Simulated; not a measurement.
TiS3:

```
CELL_PARAMETERS angstrom
4.94760 0.00000 0.00000
0.00000 3.37870 0.00000
-1.15954 0.00000 8.67071
ATOMIC_POSITIONS crystal
Ti 0.71280 0.75000 0.84900
Ti 0.28720 0.25000 0.15100
S 0.11170 0.75000 0.32700
S 0.88830 0.25000 0.67300
S 0.23990 0.75000 0.94860
S 0.76010 0.25000 0.05140
S 0.53860 0.75000 0.32360
S 0.46140 0.25000 0.67640
```

Program: an electronic-structure code. Alike in all runs: task single point; potentials or basis built-in PAW; no spin polarisation; cell as given; k mesh 5 × 6 × 3; cutoff (eV) 420; smearing fermi-dirac 0.05 eV.

Question: Order these runs on this cell by their band gap on the k mesh, lowest first.
A. level LDA
B. level LDA+U; U Ti d U = 2 eV; hubbard projectors ortho-atomic (the default); double counting fll (the default)
C. level LDA+U; U Ti d U = 5 eV; hubbard projectors ortho-atomic (the default); double counting fll (the default)

Answer: A (0.20 eV), B (0.49 eV), C (0.72 eV).

Caveats: odd divisions of the mesh miss points on the zone boundary, where band edges often lie, so the gap on the mesh can be too wide; forces of over 1 eV/Å show positions far from the minimum, so gaps and moduli don't describe the material at rest.

A k mesh can miss the band edges.

Wall time of the runs with 8 atoms in the input: LDA single point, 3 s; LDA+U single point (2 runs), 3.7 to 4.9 s each. They ran on 4 threads of Arm Neoverse V2. The times give a sense of scale, and aren't a controlled comparison. The hosts were shared, and the program was a development build.
